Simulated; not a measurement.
A (011) slab of ZrS$_{2}$ (P-3m1 (No. 164)), 4 planes, outer planes ZrS2 (top) and ZrS2 (bottom), with 12 atoms (Zr4S8) in a surface cell of A = 24.204 Å², as cut from the bulk:

```
CELL_PARAMETERS angstrom
3.62783 0.00000 0.00000
-1.81392 6.67175 0.00000
0.00000 0.00000 23.79449
ATOMIC_POSITIONS crystal
S 0.02212 0.04425 0.31520
Zr 0.38912 0.77824 0.32528
S 0.75612 0.51224 0.33535
S 0.41124 0.82249 0.43168
Zr 0.77824 0.55649 0.44176
S 0.14524 0.29049 0.45184
S 0.80037 0.60073 0.54816
Zr 0.16737 0.33473 0.55824
S 0.53437 0.06873 0.56832
S 0.18949 0.37898 0.66465
Zr 0.55649 0.11298 0.67472
S 0.92349 0.84697 0.68480
```

Computed with an electronic-structure code, DFT PBEsol, scalar-relativistic, plane waves, PAW. Settings: cutoff 420 eV, Γ-centred mesh 8×4×1 on the computed 12-atom cell, Gaussian smearing of 0.05 eV; no spin polarisation. The cell repeats along c with a dipole correction in the vacuum.

Against the same 12 atoms in the bulk, the slab as cut lies 2.526 eV higher and the relaxed slab 1.740 eV higher.

(1) Work out the surface energy before and after relaxation.

(2) What is the ideal work of this cut, per area?

Answers

(1) The slab has two faces, so γ = (E_slab − N·E_bulk)/(2A), the mean of both. As cut: 2.526/(2 × 24.204) = 0.0522 eV/Å², and 1 eV/Å² = 16.02 J/m², so γ = 0.84 J/m². Relaxed: 1.740/(2 × 24.204) = 0.0359 eV/Å² = 0.58 J/m². Relaxation recovers 31 % of the cost of cutting.

(2) Griffith's ideal work is 2γ: 1.67 J/m² if the new faces stay rigid, 1.15 J/m² if they relax. One thickness was run, 4 planes, so γ can still shift with it.

Wall times, where recorded: PBEsol cell relaxation (3 atoms), 16 s on 2 threads; PBEsol single point (2 runs, 3 to 12 atoms), 42 to 68 s each on one thread; PBEsol relaxation (12 atoms), 10 min on one thread. They ran on Arm Neoverse V1 or Intel Xeon at 2.5 GHz (Skylake/Cascade Lake), where recorded. This isn't a like-for-like benchmark. Some hosts were shared with other jobs. The program was a development build.
